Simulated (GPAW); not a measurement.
TiRh3:

```xyz
4
Lattice="3.8220 0.0000 0.0000 0.0000 3.8220 0.0000 0.0000 0.0000 3.8220" Properties=species:S:1:pos:R:3 pbc="T T T"
Rh    1.9110    1.9110    0.0000
Rh    1.9110    0.0000    1.9110
Rh    0.0000    1.9110    1.9110
Ti    0.0000    0.0000    0.0000
```

Base run:

- Program: GPAW 26.7.0
- Functional: PBEsol
- Potentials or basis: PAW data sets generated in the run's folder for this functional
- Cutoff: 600 eV
- Basis: pw
- k mesh: 7 × 7 × 7
- Occupations: fermi-dirac, width 0.05 eV
- Spin: no spin polarisation

Its results: pressure -2.8 GPa.

Problem. The run is repeated on the same cell with these changes: functional from PBEsol to LDA; potentials or basis from PAW data sets generated in the run's folder for this functional to the program's PAW data sets (release 1.2.1) made for this functional. What comes out?

Solution. Pressure -9.1 GPa.

Not every run made on this cell is shown here.

Wall time of the runs with 4 atoms in the input: PBEsol single point, 46 s on one thread of Arm Neoverse V2; LDA band structure, 3.4 min on one thread of Arm Neoverse V1. Each time covers all that its run computed. The hosts were shared with other jobs.
